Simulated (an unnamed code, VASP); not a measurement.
## GeSe in VASP and in the unnamed code

```
Ge Se
1.0
    -0.05179    2.67432    2.72875
     2.67432   -0.05179    2.72875
     2.73487    2.73487   -0.11234
Ge Se
1 1
Direct
  0.98489 0.01511 0.00000
  0.51511 0.48489 0.50000
```

Alike in both runs: task single point; functional PBE; k mesh 12 × 12 × 12; occupations gaussian, width 0.1 eV; no spin polarisation.

|  | VASP | unnamed code |
| --- | --- | --- |
| version | VASP 6.6.1 | unnamed code |
| potentials or method | VASP PAW PBE potentials, release 64 (Ge_d, Se) | scalar-relativistic, plane waves, PAW |
| plane-wave cutoff (eV) | 520 | 420 |
| valence electrons in the cell | 20 | 30 |

```csv
,VASP,unnamed code,unnamed code less VASP
gap on the k mesh at the Fermi level (eV),none,none,-
pressure (GPa),6.6,6.6,0.00
largest component of the traceless stress (GPa),2.77,2.75,-0.014
rms of the force components (eV/Å),0.018,0.015,-0.0034
```

Atom by atom the forces differ by 0.003 eV/Å (rms over components). A gap of «none» marks a metal or a gap that the smearing closes. The functional is the same, so the differences come from potentials, cutoffs and numerics. The two sets of potentials don't hold the same shells in valence.

Run times:

|  | VASP | unnamed code |
| --- | --- | --- |
| wall time | not given | 75 s |
| run on | 1 core | 1 thread |
| processor | AMD EPYC 9R45 (Zen 5) | not recorded |
| launch command | `mpirun -np 1 vasp_std > vasp.out` | `dft run input.yaml --threads 1 --pin off --max-ram 1331MiB --backend cpu --events-out ev --progress --plain --runs-dir out` |

Each run was timed once on a host shared with other jobs, which can slow it. A run may also have computed things that aren't shown. The unnamed code was a development build. These times show the scale of the cost.
